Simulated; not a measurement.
TiPd under strains and displacements

These are results of DFT PBEsol, scalar-relativistic, plane waves, PAW, not measurements.

Plane waves to 420 eV, a k mesh through Γ of 12×12×12 on the computed 2-atom cell and Gaussian smearing (0.10 eV); no spin polarisation.

Reference cell:

```
CELL_PARAMETERS angstrom
3.18000 0.00000 0.00000
0.00000 3.18000 0.00000
0.00000 0.00000 3.18000
ATOMIC_POSITIONS crystal
Ti 0.50000 0.50000 0.50000
Pd 0.00000 0.00000 0.00000
```

Each variant moves atoms of this cell by the vectors given, if any (Å), and then applies a symmetric strain (tensor components, Cartesian axes). The reference cell isn't relaxed at this level. Energies are per atom at zero smearing, counted from the lowest variant. Pressure is positive in compression.

1. strain (xx yy zz yz xz xy, %) -3.85 -2.35 -3.85 0.00 0.00 0.00
2. strain (xx yy zz yz xz xy, %) -3.44 -0.37 -2.62 2.00 -0.72 0.90; moves: Ti1 (-0.029, 0.005, -0.004); Pd2 (0.029, -0.005, 0.004)
3. strain (xx yy zz yz xz xy, %) 0.01 -1.68 -1.08 -0.36 -2.00 -1.02; moves: Ti1 (0.043, 0.041, -0.008); Pd2 (-0.043, -0.041, 0.008)

| variant | ΔE (meV/atom) | P (GPa) | largest force (eV/Å) | gap on mesh (eV) | space group |
| --- | --- | --- | --- | --- | --- |
| 1 | ? | ? | ? | ? | ? |
| 2 | 0.0 | 3.93 | 0.25 | 0 | P1 |
| 3 | 7.3 | -2.09 | 0.43 | 0 | P1 |

Give the withheld rows.

| variant | ΔE (meV/atom) | P (GPa) | largest force (eV/Å) | gap on mesh (eV) | space group |
| --- | --- | --- | --- | --- | --- |
| 1 | 14.7 | 11.01 | 0.00 | 0 | P4/mmm |

Cost: 3 timed runs behind this (PBEsol single point; inputs of 2 atoms) took 5.7 to 55 s of wall time each, on one thread (processor not recorded). Launch command: `dft run input.yaml --threads 1 --pin off --max-ram 1331MiB --backend cpu --events-out ev --progress --plain --runs-dir out`. The program was a development build.
